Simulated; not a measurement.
CO2:

```
O C
1.0
    -1.97473    1.97473    3.01406
     1.97473   -1.97473    3.01406
     1.97473    1.97473   -3.01406
O C
4 2
Direct
  0.87500 0.95980 0.58480
  0.37500 0.29020 0.41520
  0.04020 0.62500 0.91520
  0.70980 0.12500 0.08480
  0.00000 0.00000 0.00000
  0.75000 0.25000 0.50000
```

The cell comes from a database or a generator and needn't be the stable form of this composition.

Program: an electronic-structure code. Alike in all runs: potentials or basis all-electron LAPW, scalar-relativistic; no spin polarisation; cell as given; k mesh 9 × 9 × 9; smearing fermi-dirac 0.05 eV.

Question: Order these runs on this cell by their pressure, lowest first.
A. level PBEsol; cutoff (eV) 607; basis error allowed 0.001 eV/atom
B. level LDA; cutoff (eV) 559; basis error allowed 0.002 eV/atom
C. level r2SCAN; cutoff (eV) 556; basis error allowed 0.002 eV/atom

Answer: B (-13.4 GPa), C (-7.8 GPa), A (-6.3 GPa).

Not every run made on this cell is shown here.

Time and hardware: 3 timed runs behind this (inputs of 6 atoms) took 31 to 75 s of wall time each, on 4 threads of Arm Neoverse V2 or Intel Xeon at 2.5 GHz (Skylake/Cascade Lake). The hosts were shared, and the program was a development build.
